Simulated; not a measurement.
# Bi (R-3m) in the unnamed code: further runs

The runs below take Bi through single point, equation of state, with SVWN5+D3(BJ).

Everything below comes from runs of the unnamed code. Logs are shortened: lines on timing, memory, paths and dates and some standing lists are left out, and cuts for length are marked.

### 1 Starting point

It takes space group R-3m (No. 166, trigonal). The conventional cell has a = 4.535 Å, b = 4.535 Å, c = 11.814 Å, α = 90.00°, β = 90.00°, γ = 120.00°. Around Bi (site symmetry 3m) lie 6 Bi at 3.06 to 3.52 Å.

### 2 Single point, SVWN5+D3(BJ), 32.97 Å³/atom (volume scaled by 0.94)

input.yaml reads:

```yaml
crystal:
  lattice:
    - [2.2212115015, 1.2824170583, 3.8576100961]
    - [-2.2212115015, 1.2824170583, 3.8576100961]
    - [0.0, -2.5648341167, 3.8576100961]
  atoms:
    - { symbol: Bi, position: [0.766, 0.766, 0.766] }
    - { symbol: Bi, position: [0.234, 0.234, 0.234] }
hamiltonian:
  xc: { exchange: slater, correlation: vwn5 }
  pseudopotentials: { kind: paw, xc_functional: lda, accuracy: standard }
  dispersion: d3bj
kpoints:
  mp_grid: { grid: [7, 7, 7] }
scf:
  occupations: { method: cold, width: 0.025 }
output:
  forces: true
  stress: true
  eigenvalues: true
```

Potentials or basis: JTH PAW LDA.

Run with:

```bash
dft run input.yaml --threads 1 --pin off --max-ram 2560MiB --backend cpu --events-out ev --progress --plain --runs-dir out
```

The log of the run:

```text
Warning: the checks of this Bi dataset prove no rule for summing its radial tables, as where they were carried onto another mesh than they were made on, and Gregory's rule is taken, under which a leading mesh point left out moves its sums only by what lay on the interval it spanned. That does not make them correct, and they differ from Quantum ESPRESSO's on this file; a re-export a fraction of a mesh step off can move them. hamiltonian.pseudopotentials.radial_quadrature: simpson_from_first_knot sums it by `pw.x`'s rule; on a PAW file no value gives `pw.x`'s numbers. What more to know: hamiltonian.pseudopotentials.radial_quadrature, in the input reference
Warning: the engine holds no damping parameters fitted to this dispersion correction and functional, so the run takes those fitted to pbe (hamiltonian.dispersion, under Limitations)
Warning: RAYON_NUM_THREADS=1 ignored (pool sized by the plan → 1); use --threads N
Engine: dft, aarch64-unknown-linux-gnu
Pseudopotentials: kind: paw
Pseudopotential: Bi, paw, valence charge 15, recommended cutoff 1800 eV (normal), Bi.paw
Functional definition: unnamed
  exchange = slater_x
  correlation = vwn5_c
Crystal: 2 atoms, lattice volume = 65.931 Å³
Basis set: ecut = 1800 eV, 11373 PW (Γ)
Bands: 19, of which v1, the nominal top of the filled ones, is band 15 counted from 1 (14 counted from 0)
Symmetry: 12 space group operations
Space group: R-3m (ITA 166), of the structure as read, at distance tolerance 4.0e-5 Å
k-points: 44 of 343
Non-local potential: Bi, projectors of the file, l = 0: 2, l = 1: 2, l = 2: 2
PAW form: compensated (Kresse and Joubert's): semilocal exchange-correlation on the pseudo side sees the compensation charge
PAW one-centre angular grid: Bi, 590 points (default); XC on 64 Gauss nodes
Initial density: superposition of atomic densities (chi_scale 0.1, normalization cell)
Initial wavefunctions: pseudopotential atomic-orbital guess
Functional: x = slater, c = vwn5
SCF iter   1: F=—  HF=-24046.416370 eV  |F-HF|=—  |Δ(HF+E_count)|=         —  Δρ=1.19e-2  dr2=7.78e-2  ethr=3.10e-3  ⟨swp⟩=11.0  Hψ=6152  notcnv=0
preconditioner: auto → none  [insulator: Δε(μ)=0.296 eV  Ē_g=20.428 eV  σ=0.025 eV  W_gap=1.00  n_scr=14 (ndim 8)  ℏωp=25.0 eV  f_vac=0.000  D(μ)=0.00/eV (n_scr^D=0)  ε∞_Penn≈2.5]
SCF iter   2: F=—  HF=-24046.402222 eV  |F-HF|=—  |Δ(HF+E_count)|=   1.41e-2  S|Δr|=    0.00e0  Δρ=5.47e-3  dr2=1.61e-2  ethr=2.59e-4  ⟨swp⟩=2.6  Hψ=1569  notcnv=0
SCF iter   3: F=—  HF=-24046.398662 eV  |F-HF|=—  |Δ(HF+E_count)|=   3.56e-3  S|Δr|=    0.00e0  Δρ=4.55e-4  dr2=1.03e-4  ethr=5.37e-5  ⟨swp⟩=2.9  Hψ=1628  notcnv=0
SCF iter   4: F=—  HF=-24046.398661 eV  |F-HF|=—  |Δ(HF+E_count)|=   1.02e-6  S|Δr|=    0.00e0  Δρ=2.31e-4  dr2=4.29e-5  ethr=3.43e-7  ⟨swp⟩=3.5  Hψ=1709  notcnv=0
SCF iter   5: F=—  HF=-24046.398655 eV  |F-HF|=—  |Δ(HF+E_count)|=   6.09e-6  S|Δr|=    0.00e0  Δρ=7.09e-5  dr2=3.65e-6  ethr=1.43e-7  ⟨swp⟩=2.0  Hψ=1495  notcnv=0
SCF iter   6: F=-24046.398653 eV  HF=-24046.398653 eV  |F-HF|=9.85e-8  |Δ(HF+E_count)|=   2.20e-6  S|Δr|=    0.00e0  Δρ=1.07e-5  dr2=8.75e-8  ethr=3.33e-10  ⟨swp⟩=8.6  Hψ=5658  notcnv=0
SCF 1 converged in 6 iterations: F = -24046.398653 eV  dr2 = 8.75e-8
SCF converged after 6 iterations
Stability not checked: this state was not tested for a lower state beside it, because cold or Methfessel-Paxton smearing, or corrected tetrahedra, fill the levels in a way that the test cannot read (fill_not_monotonic; see scf.lower_state_search)
Free energy (F): -24046.398653 eV
Harris-Foulkes:  -24046.398653 eV  (|F-HF|=9.85e-8)
Internal energy: -24046.398653 eV  (E = F + TS)
E sigma→0 (E₀):  -24046.398653 eV
Fermi energy:    10.047856 eV
Step filling:    the computed levels leave a gap of 0.2994 eV = 12.0 smearing widths at the electron count; against every level under it full and every level over it empty, smearing changes F+E_penalty+E_count by +9.77e-20 meV and its σ→0 estimate by -4.39e-17 meV
--- Per-component energies (eV) ---
  E_band       = -206.272331
  E_kinetic    = 259.090883
  E_local      = -3137.065740  (includes V_loc(G=0)·N_el)
  E_nonlocal   = 1588.096082
  E_hartree    = 1052.653279
  E_xc         = -484.719562
  E_vxc        = -595.942111  (∫ρ·V_xc dr)
  E_paw        = -20471.736835  (= ΣΔE_a)
  E_vpaw       = -425.774264  (= ΣTr[D̂ρ^β])
  E_aug_tail   = -0.000001  (compensation charges beyond the density's cutoff)
  E_ewald      = -2851.746520
  E_disp       = -0.970239  (pairwise vdW)
  E_smearing   = 0.000000  (= −TS)
  E_closure    = 0.000000  (closes the sum)
  Σ components = -24046.398653   (vs F -24046.398653, Δ=0.00e0)
--- Forces (eV/Å), atoms counted from 1 ---
  atom   1  Bi    -0.00000000     0.00000000    -0.33930655
  atom   2  Bi     0.00000000    -0.00000000     0.33930655
  max |Σ_I F_I| component: 5.55e-17 eV/Å
--- Stress (GPa, compression-positive) ---
       -0.496791       0.000000      -0.000000
        0.000000      -0.496791       0.000000
       -0.000000       0.000000      -1.257703
  P = ⅓ Tr σ = -0.7504 GPa (-7.504 kbar)
--- Band table (eV; the first three rows and the last of 44) ---
  k-point 0: bands = ["-12.8076", "-12.8076", "-12.6184", "-12.6184", "-12.5983", "-12.3865", "-12.3715", "-12.3715", "-12.2281", "-12.2281", "-3.4507", "2.8364", "8.5377", "8.8306", "8.8306", "12.7299", "13.2305", "13.2305", "15.8835"]
  k-point 1: bands = ["-12.7897", "-12.7848", "-12.6104", "-12.6042", "-12.5858", "-12.3989", "-12.3836", "-12.3791", "-12.2535", "-12.2474", "-3.2432", "2.3229", "8.6170", "8.8179", "8.8850", "12.2751", "12.5457", "12.7669", "15.1916"]
  k-point 2: bands = ["-12.7432", "-12.7208", "-12.5923", "-12.5658", "-12.5490", "-12.4403", "-12.4176", "-12.3956", "-12.3190", "-12.2964", "-2.6345", "1.1154", "8.6571", "8.8221", "9.1742", "11.0484", "11.6615", "11.8824", "15.6472"]
  k-point 43: bands = ["-12.6996", "-12.6995", "-12.5755", "-12.5667", "-12.5459", "-12.4335", "-12.4111", "-12.4066", "-12.3543", "-12.3488", "-1.9537", "0.0592", "7.2456", "8.8338", "9.2312", "11.2983", "11.6617", "13.3862", "16.6967"]
```

It took 26 s on 1 thread of Arm Neoverse V1, shared host; peak memory 0.74 GiB.

What came out:

| Quantity | Value |
| --- | --- |
| Free energy | -24046.3987 eV |
| Pressure | -0.8 GPa |
| Largest force | 0.339 eV/Å |
| Band gap on the k mesh | 0.30 eV, indirect (least direct gap 0.56 eV) |

Caveat: odd divisions of the mesh miss points on the zone boundary, where band edges often lie, so the gap on the mesh can be too wide; spin-orbit coupling is left out, which as a rule narrows the gap of such compounds by several tenths of an eV; the dispersion damping was fitted for another functional or another form of the correction.

### 3 Single point, SVWN5+D3(BJ), 33.67 Å³/atom (volume scaled by 0.96)

Edit input.yaml of step 2 so:

```diff
@@ -2,5 +2,5 @@
   lattice:
-    - [2.2212115015, 1.2824170583, 3.8576100961]
-    - [-2.2212115015, 1.2824170583, 3.8576100961]
-    - [0.0, -2.5648341167, 3.8576100961]
+    - [2.2368543514, 1.2914484619, 3.8847772595]
+    - [-2.2368543514, 1.2914484619, 3.8847772595]
+    - [0.0, -2.5828969239, 3.8847772595]
   atoms:
```

Potentials or basis: JTH PAW LDA.

Run with:

```bash
dft run input.yaml --threads 1 --pin off --max-ram 2560MiB --backend cpu --events-out ev --progress --plain --runs-dir out
```

Run time: 27 s. Hardware: 1 thread of Arm Neoverse V1, shared host; peak memory 0.77 GiB.

Results (log left out):

* Free energy: -24046.3870 eV
* Pressure: -1.9 GPa
* Largest force: 0.234 eV/Å
* Band gap on the k mesh: 0.29 eV, indirect (least direct gap 0.55 eV)

Caveat: odd divisions of the mesh miss points on the zone boundary, where band edges often lie, so the gap on the mesh can be too wide; spin-orbit coupling is left out, which as a rule narrows the gap of such compounds by several tenths of an eV; the dispersion damping was fitted for another functional or another form of the correction.

### 4 Single point, SVWN5+D3(BJ), 34.37 Å³/atom (volume scaled by 0.98)

Edit input.yaml of step 3 so:

```diff
@@ -2,5 +2,5 @@
   lattice:
-    - [2.2368543514, 1.2914484619, 3.8847772595]
-    - [-2.2368543514, 1.2914484619, 3.8847772595]
-    - [0.0, -2.5828969239, 3.8847772595]
+    - [2.2522814206, 1.3003552845, 3.9115696734]
+    - [-2.2522814206, 1.3003552845, 3.9115696734]
+    - [0.0, -2.600710569, 3.9115696734]
   atoms:
```

Run with:

```bash
dft run input.yaml --threads 1 --pin off --max-ram 2560MiB --backend cpu --events-out ev --progress --plain --runs-dir out
```

It took 26 s on 1 thread of Arm Neoverse V1, shared host; peak memory 0.79 GiB.

The run converged. Its results:

* Free energy: -24046.3661 eV
* Pressure: -2.9 GPa
* Largest force: 0.136 eV/Å
* Band gap on the k mesh: 0.28 eV, indirect (least direct gap 0.53 eV)

Caveat: odd divisions of the mesh miss points on the zone boundary, where band edges often lie, so the gap on the mesh can be too wide; spin-orbit coupling is left out, which as a rule narrows the gap of such compounds by several tenths of an eV; the dispersion damping was fitted for another functional or another form of the correction.

### 5 Single point, SVWN5+D3(BJ), 35.07 Å³/atom

Edit input.yaml of step 4 so:

```diff
@@ -2,5 +2,5 @@
   lattice:
-    - [2.2522814206, 1.3003552845, 3.9115696734]
-    - [-2.2522814206, 1.3003552845, 3.9115696734]
-    - [0.0, -2.600710569, 3.9115696734]
+    - [2.2675, 1.3091417354, 3.938]
+    - [-2.2675, 1.3091417354, 3.938]
+    - [0.0, -2.6182834708, 3.938]
   atoms:
@@ -20 +20,5 @@
   eigenvalues: true
+  write_density: true
+  write_potential: true
+  elf: true
+  volumetric_format: npy
```

Run with:

```bash
dft run input.yaml --threads 1 --pin off --max-ram 2560MiB --backend cpu --events-out ev --progress --plain --runs-dir out
```

Wall time 37 s (1 thread of Arm Neoverse V1, shared host); peak memory 0.78 GiB.

Results (log left out):

| Item | Value |
| --- | --- |
| Free energy | -24046.3369 eV |
| Pressure | -3.8 GPa |
| Largest force | 0.044 eV/Å |
| Band gap on the k mesh | 0.27 eV, indirect (least direct gap 0.52 eV) |

Caveat: odd divisions of the mesh miss points on the zone boundary, where band edges often lie, so the gap on the mesh can be too wide; spin-orbit coupling is left out, which as a rule narrows the gap of such compounds by several tenths of an eV; the dispersion damping was fitted for another functional or another form of the correction.

### 6 Single point, SVWN5+D3(BJ), 35.77 Å³/atom (volume scaled by 1.02)

Edit input.yaml of step 5 so:

```diff
@@ -2,5 +2,5 @@
   lattice:
-    - [2.2675, 1.3091417354, 3.938]
-    - [-2.2675, 1.3091417354, 3.938]
-    - [0.0, -2.6182834708, 3.938]
+    - [2.2825169939, 1.3178118009, 3.9640802302]
+    - [-2.2825169939, 1.3178118009, 3.9640802302]
+    - [0.0, -2.6356236018, 3.9640802302]
   atoms:
@@ -20,5 +20 @@
   eigenvalues: true
-  write_density: true
-  write_potential: true
-  elf: true
-  volumetric_format: npy
```

Potentials or basis: JTH PAW LDA.

Run with:

```bash
dft run input.yaml --threads 1 --pin off --max-ram 2560MiB --backend cpu --events-out ev --progress --plain --runs-dir out
```

It took 25 s on 1 thread of Arm Neoverse V1, shared host; peak memory 0.79 GiB.

The run converged. Its results:

- Free energy: -24046.3004 eV
- Pressure: -4.6 GPa
- Largest force: 0.041 eV/Å
- Band gap on the k mesh: 0.26 eV, indirect (least direct gap 0.51 eV)

Caveat: odd divisions of the mesh miss points on the zone boundary, where band edges often lie, so the gap on the mesh can be too wide; spin-orbit coupling is left out, which as a rule narrows the gap of such compounds by several tenths of an eV; the dispersion damping was fitted for another functional or another form of the correction.

### 7 Single point, SVWN5+D3(BJ), 36.47 Å³/atom (volume scaled by 1.04)

Edit input.yaml of step 6 so:

```diff
@@ -2,5 +2,5 @@
   lattice:
-    - [2.2825169939, 1.3178118009, 3.9640802302]
-    - [-2.2825169939, 1.3178118009, 3.9640802302]
-    - [0.0, -2.6356236018, 3.9640802302]
+    - [2.2973389482, 1.3263692602, 3.9898217322]
+    - [-2.2973389482, 1.3263692602, 3.9898217322]
+    - [0.0, -2.6527385203, 3.9898217322]
   atoms:
```

Run with:

```bash
dft run input.yaml --threads 1 --pin off --max-ram 2560MiB --backend cpu --events-out ev --progress --plain --runs-dir out
```

Wall time 26 s (1 thread of Arm Neoverse V1, shared host); peak memory 0.8 GiB.

Results (log left out):

| Item | Value |
| --- | --- |
| Free energy | -24046.2574 eV |
| Pressure | -5.2 GPa |
| Largest force | 0.121 eV/Å |
| Band gap on the k mesh | 0.25 eV, indirect (least direct gap 0.50 eV) |

Caveat: odd divisions of the mesh miss points on the zone boundary, where band edges often lie, so the gap on the mesh can be too wide; spin-orbit coupling is left out, which as a rule narrows the gap of such compounds by several tenths of an eV; the dispersion damping was fitted for another functional or another form of the correction.

### 8 Single point, SVWN5+D3(BJ), 37.17 Å³/atom (volume scaled by 1.06)

Edit input.yaml of step 7 so:

```diff
@@ -2,5 +2,5 @@
   lattice:
-    - [2.2973389482, 1.3263692602, 3.9898217322]
-    - [-2.2973389482, 1.3263692602, 3.9898217322]
-    - [0.0, -2.6527385203, 3.9898217322]
+    - [2.3119720748, 1.3348176998, 4.0152352947]
+    - [-2.3119720748, 1.3348176998, 4.0152352947]
+    - [0.0, -2.6696353996, 4.0152352947]
   atoms:
@@ -20 +20,5 @@
   eigenvalues: true
+  write_density: true
+  write_potential: true
+  elf: true
+  volumetric_format: npy
```

Run with:

```bash
dft run input.yaml --threads 1 --pin off --max-ram 2560MiB --backend cpu --events-out ev --progress --plain --runs-dir out
```

It took 36 s on 1 thread of Arm Neoverse V1, shared host; peak memory 0.81 GiB.

The run converged. Its results:

* Free energy: -24046.2088 eV
* Pressure: -5.9 GPa
* Largest force: 0.196 eV/Å
* Band gap on the k mesh: 0.24 eV, indirect (least direct gap 0.48 eV)

Caveat: odd divisions of the mesh miss points on the zone boundary, where band edges often lie, so the gap on the mesh can be too wide; spin-orbit coupling is left out, which as a rule narrows the gap of such compounds by several tenths of an eV; the dispersion damping was fitted for another functional or another form of the correction.

### 9 Equation of state, SVWN5+D3(BJ)

Potentials or basis: JTH PAW LDA.

This step only gathers the single runs of the series.

Results:

| Item | Value |
| --- | --- |
| Equilibrium volume | 32.54 Å³/atom (rough: see the caveat) |
| Bulk modulus at fixed shape and positions | 60 GPa (rough) |

Energy against volume, from the lowest point:
```
volume (Å³/atom)  energy (meV/atom)
          32.965               0.00
          33.667               5.81
          34.368              16.28
          35.070              30.88
          35.771              49.13
          36.472              70.61
          37.174              94.94
```

Caveat: the minimum lies near or beyond the end of the volumes run; the cell was scaled at fixed shape and fractional positions, which overstates the stiffness of a crystal with free parameters, most of all of layers and chains; spin-orbit coupling is left out, which moves the levels of the heavy elements.

### 10 The reference run

An earlier run on the cell as given: functional PBE; potentials or basis unnamed-code PAW; cutoff 420 eV (not typed: the program's choice for these potentials); k mesh 7 × 7 × 7; occupations fermi-dirac, width 0.05 eV; no spin polarisation.

* Pressure: 2.1 GPa
* Largest force: 0.200 eV/Å
* Band gap on the k mesh: 0.26 eV, indirect (least direct gap 0.53 eV)
